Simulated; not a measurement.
# RbCl: the effect of functional

The system is RbCl.

```xyz
2
Lattice="0.0000 3.3382 3.3382 3.3382 0.0000 3.3382 3.3382 3.3382 0.0000" Properties=species:S:1:pos:R:3 pbc="T T T"
Rb    0.0000    0.0000    0.0000
Cl    3.3382    3.3382    3.3382
```

The cell isn't the ideal one: volume scaled by 1.06.

Alike in all runs:

- Program: an electronic-structure code
- Task: single point
- Potentials or basis: all-electron LAPW, scalar-relativistic
- Basis error allowed: 0.001 eV/atom
- k mesh: 7 × 7 × 7
- Occupations: fermi-dirac, width 0.05 eV
- Spin: no spin polarisation

```csv
functional,cutoff,gap on the mesh (eV),pressure (GPa)
LDA,124 eV (chosen from the basis error),?,?
PBEsol,124 eV (chosen from the basis error),4.73,-0.9
r2SCAN,125 eV (chosen from the basis error),5.46,-0.4
```

Problem. What does the run with functional LDA give?

Solution. gap on the mesh 4.43 eV; pressure -2.1 GPa.

Caveats: an odd mesh through Γ misses points on the zone boundary, where band edges often lie.

Wall times with 2 atoms in the input: LDA single point, 3.7 s; PBEsol single point, 3.9 s; r2SCAN single point, 5.7 s. They ran on one thread of Arm Neoverse V1. The times give a sense of scale, and aren't a controlled comparison. The hosts were shared, so the times are rough. The program was a development build.
